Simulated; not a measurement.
Compressing Sc$_{3}$AlC: a fit and a missing row

Sc$_{3}$AlC, Pm-3m, a = 4.502 Å. The structure is a Materials Project entry; whether it is the stable form wasn't checked. The program: r2SCAN, PAW, 500 eV, Γ-centred 8×8×8 mesh on 5 atoms, Gaussian smearing 0.10 eV; no spin polarisation. Symmetry fixes shape and atoms, so the cell is only scaled; pressure is positive in compression.

| V (Å³/atom) | P (GPa) |
| --- | --- |
| 17.159 | ? |
| 17.707 | 3.41 |
| 18.255 | 0.00 |
| 18.802 | -2.95 |
| 19.350 | -5.50 |

Take V0 = 18.255 Å³/atom, fit the third-order Birch–Murnaghan form to the other rows, and predict the missing pressure.

With the Eulerian strain f = ½[(V0/V)^(2/3) − 1] and y = P/[3f(1 + 2f)^(5/2)], the form is the line y = B0 + 1.5 B0 (B0′ − 4) f. Rows (f, y): 0.01026, 105.3; -0.00975, 105.9; -0.01905, 106.1. Means f = -0.006180, y = 105.77; Σ(Δf)² = 0.0004487, ΣΔfΔy = -0.01244; the slope is their ratio. y = 105.6 − 27.72 f GPa, so B0 = 105.6 GPa and B0′ = 4 + 2 × (-27.72)/(3 × 105.6) = 3.83. At V = 17.159, f = 0.02107, y = 105.02 and P = 7.36 GPa. The run gave 7.37 GPa, so the fit is 0.01 GPa too low, a small miss on the scale of the series. The form still works here, 33 % of the fitted range beyond its end.

Wall time of the runs with 5 atoms in the input, where recorded: r2SCAN single point (4 runs), 23 to 28 s each; r2SCAN cell relaxation, 95 s. They ran on one thread (processor not recorded). Each time covers all that its run computed. The program was a development build.
